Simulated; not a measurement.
The following input was run with an electronic-structure code.

```yaml
crystal:
  lattice:
    - [2.4240000971, 1.3994971086, 7.4599894096]
    - [-2.4240000971, 1.3994971086, 7.4599894096]
    - [0.0, -2.7989942172, 7.4599894096]
  atoms:
    - { symbol: In, position: [0.9959999321, 0.9959999321, 0.9959999321] }
    - { symbol: In, position: [0.4978452871, 0.4978452871, 0.4978452871] }
    - { symbol: Sb, position: [0.3758817388, 0.3758817388, 0.3758817388] }
    - { symbol: As, position: [0.8802730419, 0.8802730419, 0.8802730419] }
basis:
  ecutwfc: 420
kpoints:
  mp_grid: { grid: [12, 12, 12] }
hamiltonian:
  xc: pbe
scf:
  occupations: { method: gaussian, width: 0.1 }
output:
  forces: true
  stress: true
  eigenvalues: true
  populations: true
```

It can be run as
```bash
dft run input.yaml --threads 1 --pin off --backend cpu --events-out ev --progress --plain --runs-dir out  # memory cap (--max-ram) not shown
```

Method: DFT PBE, scalar-relativistic, plane waves, PAW.

Abridged output (final results; tables in files aren't shown):

```
SCF 1 converged in 7 iterations: F = -22536.386631 eV  dr2 = 6.14e-8
SCF converged after 7 iterations
Free energy (F): -22536.386631 eV
Harris-Foulkes:  -22536.386631 eV  (|F-HF|=1.00e-7)
Internal energy: -22536.386003 eV  (E = F + TS)
E sigma→0 (E₀):  -22536.386317 eV
Entropy (-TS):   -0.000628 eV (-0.157 meV/atom)
Fermi energy:    5.313258 eV
--- Per-component energies (eV) ---
  E_band       = -694.172530
  E_kinetic    = 788.812625
  E_local      = -7067.870349  (includes V_loc(G=0)·N_el)
  E_nonlocal   = 425.619396
  E_hartree    = 3198.635486
  E_xc         = -644.494056
  E_vxc        = -368.846642  (∫ρ·V_xc dr)
  E_paw        = -14720.158693  (= ΣΔE_a)
  E_vpaw       = -869.157532  (= ΣTr[D̂ρ^β])
  E_aug_tail   = 0.000058  (compensation charges beyond the density's cutoff)
  E_ewald      = -4516.930468
  E_smearing   = -0.000628  (= −TS)
--- Forces (eV/Å), atoms counted from 1 ---
  atom   1  In     0.00000000     0.00000000     0.67644475
  atom   2  In     0.00000000     0.00000000     1.65397437
  atom   3  Sb     0.00000000     0.00000000    -1.02827169
  atom   4  As     0.00000000     0.00000000    -1.30218166
--- Stress (GPa, compression-positive) ---
       -5.143133       0.000000       0.000000
        0.000000      -5.143133       0.000000
        0.000000       0.000000       1.118426
  P = ⅓ Tr σ = -3.0559 GPa (-30.559 kbar)
--- Band table (eV; the first three rows and the last of 189) ---
  k-point 0: bands = ["-29.7333", "-29.7250", "-29.7250", "-29.7184", "-29.7184", "-23.2032", "-23.1786", "-23.1786", "-23.1513", "-23.1513", "-9.1877", "-9.1526", "-9.0964", "-9.0964", "-9.0773", "-9.0773", "-9.0631", "-9.0631", "-9.0410", "-9.0410", "-5.1453", "-3.8131", "-0.1145", "3.8600", "4.2806", "4.2806", "4.8960", "5.2861", "5.2861", "5.6439", "8.1683", "8.1683", "9.2274", "9.2274"]
  k-point 1: bands = ["-29.7332", "-29.7250", "-29.7250", "-29.7184", "-29.7184", "-23.2031", "-23.1786", "-23.1786", "-23.1513", "-23.1512", "-9.1874", "-9.1529", "-9.0972", "-9.0955", "-9.0778", "-9.0767", "-9.0635", "-9.0630", "-9.0415", "-9.0412", "-5.1120", "-3.7932", "-0.0954", "3.5089", "3.9341", "4.2391", "4.7726", "5.1689", "5.5506", "6.0865", "8.1613", "8.3334", "9.1060", "9.3094"]
  k-point 2: bands = ["-29.7332", "-29.7251", "-29.7250", "-29.7184", "-29.7184", "-23.2031", "-23.1787", "-23.1786", "-23.1513", "-23.1511", "-9.1863", "-9.1540", "-9.0990", "-9.0930", "-9.0790", "-9.0751", "-9.0646", "-9.0623", "-9.0429", "-9.0416", "-5.0166", "-3.7391", "-0.0438", "2.8376", "3.3741", "4.1344", "4.4812", "4.8941", "6.0800", "6.6907", "8.1803", "8.7366", "8.9914", "9.5374"]
  k-point 188: bands = ["-29.7332", "-29.7250", "-29.7250", "-29.7184", "-29.7184", "-23.2032", "-23.1786", "-23.1786", "-23.1513", "-23.1513", "-9.1718", "-9.1686", "-9.0879", "-9.0879", "-9.0828", "-9.0828", "-9.0647", "-9.0647", "-9.0426", "-9.0426", "-4.9297", "-4.2356", "1.2535", "1.7299", "4.6072", "4.6072", "4.7669", "4.7669", "5.7947", "5.9359", "8.9015", "8.9015", "9.1463", "9.1463"]
--- Löwdin populations: 4 sites ---
  site symbol q [e]
     0     In     12.9197
     1     In     12.8269
     2     Sb     14.9463
     3     As     15.2330
  spilling = 0.001324 (of n_electrons = 56.000000)
```

The run converged.

The PBE single point behind this (4 atoms in its input) needed 53 s of wall time on one thread (processor not recorded). The program was a development build.
